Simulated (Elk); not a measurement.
Along the shortest GdAl bond

```
Gd Al
1.0
     3.62796    0.00000    0.00000
     0.00000    3.62796    0.00000
     0.00000    0.00000    3.62796
Gd Al
1 1
Direct
  0.00000 0.00000 0.00000
  0.50000 0.50000 0.50000
```

Atoms are numbered in the order listed.

Structure from Materials Project entry mp-12753 (possibly hypothetical), not relaxed further.

Where the f shell is localised, expect the real compound to differ from this run without U.

Runs of this kind can end on a higher state of the open shell or of the magnetic order, so this needn't be the ground state of the method.

Spin–orbit coupling is left out, though it moves levels of the heavy atoms by tenths of an eV or more.

Theory: Elk 11.2.3 with local patches, DFT, PBE, all-electron APW+lo, Dirac cores, scalar-relativistic bands.

Sampling and basis: a Γ-centred 8×8×8 k mesh, Fermi–Dirac smearing of 0.0544 eV, R·Kmax = 8 on the mean sphere radius, lmax = 10, spin-polarised from start moments Gd1 up, ending with a cell moment of 7.03 μB; Elk's stock basis has no local orbital for empty d or f shells, so empty levels can lie too high; no run of a second program bears this one out, and levels, gaps and moments can depend on Elk's basis and start.

The line runs from the nucleus of Gd1 to its nearest neighbour, Al2 or a periodic image of it, 3.142 Å away.

Sphere radii: Gd 2.80, Al 2.20 bohr.

The ELF can kink where the line crosses a sphere's surface.

Rows next to the minimum are withheld:

| x (Å) | density (e/Å³) | ELF | spin density (μB/Å³) |
| --- | --- | --- | --- |
| 0.107 | 1310 | 0.73 | 13.9 |
| 0.320 | 66.7 | 0.71 | 11.6 |
| 0.533 | 8.08 | 0.30 | 2.36 |
| 0.746 | 2.61 | 0.58 | 0.527 |
| 0.959 | 0.908 | 0.52 | 0.135 |
| 1.172 | 0.333 | 0.22 | 0.0393 |
| 2.024 | 0.191 | 0.51 | -0.00345 |
| 2.237 | 0.234 | 0.16 | -0.00611 |
| 2.450 | 0.467 | 0.07 | -0.00582 |
| 2.663 | 3.02 | 0.64 | -0.000695 |
| 2.876 | 26.3 | 0.86 | -0.0147 |

Question: What are the place and value of the density minimum between the two nuclei?

Answer: 0.15 e/Å³, about 1.60 Å from Gd1, where the ELF is 0.21.

The Elk run behind this (2 atoms in its input) took 2.4 min of wall time on one thread (processor not recorded).
